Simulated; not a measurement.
Runs of the program on AgI. The structure is cubic, space group F-43m (No. 216). Conventional cell: a = 6.473 Å, b = 6.473 Å, c = 6.473 Å, α = 90.00°, β = 90.00°, γ = 90.00°. I (site symmetry -43m) has 4 Ag at 2.80 Å as nearest neighbours. Ag (site symmetry -43m) has 4 I at 2.80 Å as nearest neighbours. Measurements of this composition are mostly on another form, of space group No. 229.

| task | level | potentials or basis | k mesh | cutoff (eV) | basis error allowed | gap on the mesh (eV) | pressure (GPa) | V0 of scaled cells (Å³/atom) | B0 (GPa) |
| --- | --- | --- | --- | --- | --- | --- | --- | --- | --- |
| band structure | PBE | all-electron LAPW, scalar-relativistic | 7 × 7 × 7 | 251 | 0.001 eV/atom | 1.34 | (b) | - | - |
| single point | PBE | all-electron PAW datasets made for the crystal | 6 × 6 × 6 | 240 | - | 1.34 | 2.3 | - | - |
| single point | PBE0 | all-electron PAW datasets made for the crystal | 6 × 6 × 6 | 290 | - | (a) | 2.0 | - | - |
| equation of state | PBEsol | all-electron LAPW, scalar-relativistic | 7 × 7 × 7 | - | 0.001 eV/atom | - | - | 33.56 | (c) |
| equation of state | r2SCAN | all-electron LAPW, scalar-relativistic | 7 × 7 × 7 | - | 0.001 eV/atom | - | - | 35.55 | (d) |
| single point | HSE06 | all-electron PAW datasets made for the crystal | 6 × 6 × 6 | 290 | - | 2.49 | 2.1 | - | - |
| band structure | r2SCAN | all-electron LAPW, scalar-relativistic | 7 × 7 × 7 | 251 | 0.001 eV/atom | 1.83 | 1.6 | - | - |
| band structure | PBEsol | all-electron LAPW, scalar-relativistic | 7 × 7 × 7 | 251 | 0.001 eV/atom | 1.20 | -0.3 | - | - |
| band structure | LDA | all-electron LAPW, scalar-relativistic | 7 × 7 × 7 | 251 | 0.001 eV/atom | 1.05 | -2.1 | - | - |

Alike in all rows: no spin polarisation; cell as given; smearing fermi-dirac 0.05 eV.

**Question.** Estimate the missing entries.

**Answer.** (a) 3.15; (b) 2.2; (c) 34; (d) 29.

Caveats: spin-orbit coupling is left out, which moves the levels of the heavy elements (some runs).

A k mesh can miss the band edges, and the runs leave out spin-orbit coupling on Ag, I.

The runs don't all hold the same shells in valence.

Timing: 9 timed runs behind this (inputs of 2 atoms) took 7.2 s to 14 min of wall time each (median 25 s), on one thread of Intel Xeon at 2.7 GHz. Among them: PBE single point, 7.2 s; PBEsol band structure, 20 s; PBE band structure, 21 s; PBEsol equation of state, 86 s; r2SCAN equation of state, 2 min; HSE06 single point, 14 min. Launch command of the longest: `dft run input.yaml --threads 1 --pin off --max-ram 3072MiB --backend cpu --events-out ev --progress --plain --runs-dir out`. The times give a sense of scale, and aren't a controlled comparison. The hosts were shared, and the program was a development build.
